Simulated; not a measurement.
input.yaml for ZrSeS

```yaml
crystal:
  lattice:
    - [3.7500238339, 0.0, 0.0]
    - [-1.8750119169, 3.2476159049, 0.0]
    - [0.0, 0.0, 6.2348208942]
  atoms:
    - { symbol: Zr, position: [0.6666666667, 0.3333333333, 0.01250955] }
    - { symbol: Se, position: [0.3333333333, 0.6666666667, 0.75337843] }
    - { symbol: S, position: [0.0, 0.0, 0.23411203] }
basis: {}
kpoints:
  mp_grid: { grid: [6, 6, 4] }
hamiltonian:
  xc: pbe
scf:
  occupations: { method: gaussian, width: 0.1 }
output:
  forces: true
  stress: true
  eigenvalues: true
```

Command:

```bash
dft run input.yaml --threads 1 --pin off --max-ram 1331MiB --backend cpu --events-out ev --progress --plain --runs-dir out
```

Output, shortened (HF is the Harris–Foulkes energy, dr2 the density residual in eV):

```text
Pseudopotential: Zr, paw, valence charge 12, recommended cutoff 420 eV (normal)
Pseudopotential: Se, paw, valence charge 16, recommended cutoff 420 eV (normal)
Pseudopotential: S, paw, valence charge 6, recommended cutoff 420 eV (normal)
Crystal: 3 atoms, lattice volume = 75.932 Å³
Basis set: ecut = 420 eV, 1521 PW (Γ), exchange–correlation on 54×54×90 points (8 copies of the dense FFT grid, shifted against one another)
Bands: 21, of which v1, the nominal top of the filled ones, is band 17 counted from 1 (16 counted from 0)
Symmetry: 6 space group operations
Space group: P3m1 (ITA 156), of the structure as read, at distance tolerance 4.2e-5 Å
k-points: 24 of 144 (time reversal used)
Initial density: superposition of atomic densities, corrected by the library's trained network
SCF iter   1: HF=-10559.342343 eV  Δρ=1.38e-3  dr2=2.27e-3
SCF iter   2: HF=-10559.341713 eV  Δρ=7.38e-4  dr2=4.70e-4
SCF iter   3: HF=-10559.341844 eV  Δρ=2.10e-4  dr2=4.75e-5
SCF iter   4: HF=-10559.341788 eV  Δρ=8.72e-5  dr2=6.56e-6
SCF iter   5: HF=-10559.341790 eV  Δρ=2.58e-5  dr2=7.01e-7
SCF iter   6: HF=-10559.341791 eV  Δρ=9.26e-6  dr2=1.20e-7
SCF iter   7: F=-10559.341791 eV  HF=-10559.341791 eV  Δρ=3.28e-6  dr2=1.31e-8
SCF 1 converged in 7 iterations: F = -10559.341791 eV  dr2 = 1.31e-8
SCF converged after 7 iterations
Free energy (F): -10559.341791 eV
E sigma→0 (E₀):  -10559.341791 eV
Entropy (-TS):   -0.000000 eV (-0.000 meV/atom)
Fermi energy:    7.721511 eV
--- Forces (eV/Å), atoms counted from 1 ---
  atom   1  Zr     0.00000000    -0.00000000     0.09775927
  atom   2  Se    -0.00000000     0.00000000    -0.11587295
  atom   3  S      0.00000000    -0.00000000     0.01810164
--- Stress (GPa, compression-positive) ---
        0.266253      -0.000000      -0.000000
       -0.000000       0.266253       0.000000
       -0.000000       0.000000       1.184080
  P = ⅓ Tr σ = 0.5722 GPa (5.722 kbar)
```

These settings were drawn at random to show what each does; none of the numbers is a converged property of the crystal.

Cost: of two timed runs behind this (PBE single point; inputs of 3 atoms), the shorter took 8.2 s of wall time and the longer 8.7 s, on one thread (processor not recorded). The program was a development build.
